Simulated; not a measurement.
## Choice of functional: Co

```xyz
1
Lattice="0.0000 1.7957 1.7957 1.7957 0.0000 1.7957 1.7957 1.7957 0.0000" Properties=species:S:1:pos:R:3 pbc="T T T"
Co    0.0000    0.0000    0.0000
```

The cell comes from COD entry 9012936, which wasn't checked; take it as a given geometry. It was measured hot, at 1300 K.

One fixed cell is solved with several functionals by all-electron LAPW, scalar-relativistically. A positive pressure means that the functional wants a larger cell.

The runs use a Γ-centred 16×16×16 k mesh, Fermi–Dirac smearing of 0.08 eV, basis error target 1 meV/atom, spin-polarised from start moments Co 2 μB.

| setting | P (GPa) | spin moment on Co (μB) | lowest spin-up level at Γ above −25 eV, from the valence-band top or, without a gap, the Fermi level (eV) |
| --- | --- | --- | --- |
| PBE | -10.54 | 1.76 | -8.78 |
| LDA | -27.43 | 1.68 | -8.73 |
| PBEsol | ? | 1.75 | -8.81 |
| r²SCAN | -11.81 | ? | -9.38 |

(1) What belongs in the row "PBEsol", column "P (GPa)"?

(2) Fill in "spin moment on Co (μB)" for the row "r²SCAN".

Results:

(1) -19.65.

(2) 1.94.

Timing: 4 timed runs behind this took 23 to 62 s of wall time each, on one thread (processor not recorded). The program was a development build.
